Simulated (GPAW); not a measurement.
**BeB2 in GPAW: convergence with plane-wave cutoff (eV)**

Input of the first run (plane-wave cutoff (eV) 300); the others differ in this setting and in those tied to it:

File run.py:

```python
from ase.dft.bandgap import bandgap
from ase.io import read, write
from ase.units import GPa
from gpaw import GPAW, PW

atoms = read('POSCAR')

calc = GPAW(mode=PW(300),
            xc='PBE',
            kpts={'size': (8, 8, 7), 'gamma': True},
            occupations={'name': 'fermi-dirac', 'width': 0.05},
            nbands=12,
            convergence={'density': 1e-05, 'energy': 1e-05},
            maxiter=100,
            txt='gpaw.txt')
atoms.calc = calc
energy = atoms.get_potential_energy()
forces = atoms.get_forces()
stress = atoms.get_stress()
calc.write('gs.gpw')
write('result.traj', atoms)
print(f'Energy: {energy:.6f} eV')
print('Forces (eV/A):')
print(forces.round(4))
print('Stress (GPa):', (stress / GPa).round(3))
print('Fermi level:', round(calc.get_fermi_level(), 4), 'eV')
print(f'Gap: {bandgap(calc)[0]:.4f} eV, direct: {bandgap(calc, direct=True)[0]:.4f} eV')
```

POSCAR

```
BeB2
1.0
    2.9296904481      0.0000000000      0.0000000000
   -1.4648452240      2.5371863533      0.0000000000
    0.0000000000      0.0000000000      2.8773350000
B Be
2 1
Direct
    0.6666666667      0.3333333333      0.5000000000
    0.3333333333      0.6666666667      0.5000000000
    0.0000000000      0.0000000000      0.0000000000
```

Potentials or basis: GPAW PAW data sets (gpaw-data 1.2.1), pw.

The run is started by

```console
$ OMP_NUM_THREADS=1 python run.py
```

The cell comes from a database or a generator and needn't be the stable form of this composition.

Hardware: 1 thread of Intel(R) Xeon(R) Platinum 8488C (Sapphire Rapids) (shared host).

Question: The values tried are 300, 350, 400, 500, 600, 700, 800, 1000, 1200, loosest first. From which on does the pressure stay within 0.1 GPa of the tightest run that finished?

Answer: From 1000 on.

| plane-wave cutoff (eV) | energy less the tightest run, at zero smearing (meV/atom) | pressure (GPa) | SCF cycles | CPU time (s) | peak memory (GiB) |
| --- | --- | --- | --- | --- | --- |
| 300 | 118.23 | -7.45 | 9 | 3.5 | 0.12 |
| 350 | 54.84 | -3.63 | 9 | 3.9 | 0.13 |
| 400 | 24.92 | -1.07 | 9 | 4 | 0.13 |
| 500 | 12.18 | 0.57 | 9 | 4.5 | 0.13 |
| 600 | 9.82 | 0.57 | 9 | 6.8 | 0.13 |
| 700 | 7.07 | 0.47 | 9 | 7.1 | 0.14 |
| 800 | 4.13 | 0.46 | 9 | 6.6 | 0.15 |
| 1000 | 0.89 | 0.60 | 9 | 11 | 0.16 |
| 1200 | 0.00 | 0.68 | 9 | 12 | 0.17 |

Against the tightest run, the energy stays within 1 meV/atom from 1000 on. The tightest run that finished is the yardstick and may itself not be fully converged.
